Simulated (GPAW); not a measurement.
KNiF3: dielectric tensor with PBEsol

**What was measured.**

From a printed reference work, monograph, for a bulk crystal of KNiF3: high-frequency dielectric constant 2.3.

KNiF3:

```
CELL_PARAMETERS angstrom
4.00000 0.00000 0.00000
0.00000 4.00000 0.00000
0.00000 0.00000 4.00000
ATOMIC_POSITIONS crystal
Ni 0.50000 0.50000 0.50000
K 0.00000 0.00000 0.00000
F 0.50000 0.00000 0.50000
F 0.00000 0.50000 0.50000
F 0.50000 0.50000 0.00000
```

| Property | Result |
| --- | --- |
| Program | GPAW 26.7.0 |
| Task | dielectric tensor |
| Functional | PBEsol |
| Potentials or basis | PAW data sets generated in the run's folder for this functional |
| Cutoff | 600 eV |
| Basis | pw |
| k mesh | 6 × 6 × 6 |
| Occupations | fermi-dirac, width 0.001 eV |
| Spin | collinear spin, ferromagnetic start |
| Starting moments | [2.0, 0.0, 0.0, 0.0, 0.0] μB |
| Response ecut | 80 eV |
| Maxiter | 150 |
| Response k mesh | 13 × 13 × 13 |
| Response bands | 63 |
| Kernels | ["RPA"] |
| Coarser k mesh | 9 × 9 × 9 |

| Property | Result |
| --- | --- |
| Band gap on the k mesh | 0.41 eV, indirect (least direct gap 0.74 eV) |
| Net moment | 2.00 μB per cell |
| Site moments | Ni +1.74; K -0.00; F +0.07 μB |
| Electronic dielectric tensor (diagonal) | 2.51 |

Electronic dielectric tensor:
```
2.51 0.00 0.00
0.00 2.51 0.00
0.00 0.00 2.51
```

Run time: 20 min on 1 thread of Arm Neoverse V1, on a shared host, peak memory 1.1 GiB.

Against the measured high-frequency dielectric constant of KNiF3, 2.3 (a printed reference work, monograph), the calculated 2.51 is off by +9.0 %.

Caveat: the gap is small at this level, which inflates the dielectric constant; the long-wavelength limit can be off by several per cent where d states take part; an odd mesh through Γ misses points on the zone boundary, where band edges often lie; a cell with one magnetic atom can't hold antiferromagnetic order, which such compounds often take.
